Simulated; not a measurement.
**Calculated Al-27 NMR of the central transition for NaCaAlPHO₅F₂**

Cell: a Materials Project structure (computed, not necessarily an observed phase), atoms as given.

Space group P2_1/m (No. 11); a = 5.5940, b = 7.2995, c = 6.9570 Å, β = 108.58°.

```csv
site,Wyckoff,site symmetry,x,y,z
Na,2e,m,0.9711,0.2500,0.4582
Ca,2a,-1,0.0000,0.5000,0.0000
Al,2d,-1,0.5000,0.5000,0.5000
H,2e,m,0.4792,0.2500,0.2705
P,2e,m,0.4640,0.2500,0.8656
O11,4f,1,0.4170,0.4234,0.7292
O15,2e,m,0.7393,0.2500,0.0129
O17,2e,m,0.2714,0.2500,0.9850
O19,2e,m,0.5282,0.2500,0.4197
F,4f,1,0.8438,0.4995,0.6506
```

One atom of each set is listed.

The numbers come from a DFT calculation (PBE, plane waves and PAW, scalar-relativistic, 420 eV cutoff, Γ-centred 4×3×4 k-points, Fermi–Dirac smearing 0.02 eV).

Al-27 has I = 5/2 and Q = 146.6 mb (Pyykkö 2018); at 14.1 T its Larmor frequency is ν₀ = 156.6 MHz. Only the quadrupole interaction is simulated: positions count from each site's isotropic chemical shift, and J coupling is left out, as are shift anisotropy and dipolar coupling, which fast spinning averages.

Simulated pattern of one Al site (fast magic-angle spinning, Gaussian broadening 0.1 kHz):

offset (kHz), height and a bar:
```
   -2.266          0 
   -2.194          2 #
   -2.122          7 ##
   -2.050          8 ##
   -1.978          9 ###
   -1.905          9 ###
   -1.833          9 ###
   -1.761          9 ###
   -1.689         10 ###
   -1.617         12 ####
   -1.544         26 ########
   -1.472         41 ############
   -1.400         49 ###############
   -1.328         61 ##################
   -1.255         87 ##########################
   -1.183         89 ###########################
   -1.111         73 ######################
   -1.039         65 ####################
   -0.967         63 ###################
   -0.894         62 ###################
   -0.822         63 ###################
   -0.750         65 ####################
   -0.678         70 #####################
   -0.606         82 #########################
   -0.533        100 ##############################
   -0.461         93 ############################
   -0.389         74 ######################
   -0.317         64 ###################
   -0.245         56 #################
   -0.172         37 ###########
   -0.100          8 ##
   -0.028          0
```

Task: Which |C_Q| and η does the pattern imply?

Result: The pattern spans 2.01 kHz before broadening and its centre of gravity is at -0.879 kHz, which fixes P_Q; the places of the horns and steps fix η. That gives P_Q = 4.79 MHz, |C_Q| = 4.72 MHz and η = 0.30. The sign of C_Q can't be read from the pattern.

Hardware: 1 thread of Arm Neoverse V2 (aarch64; 8 cores open to the job, memory cap 2.5 GiB, no GPU), a shared host with a load of 0.8 a core. Wall time 54 s, CPU time 54 s, peak memory 0.8 GiB.
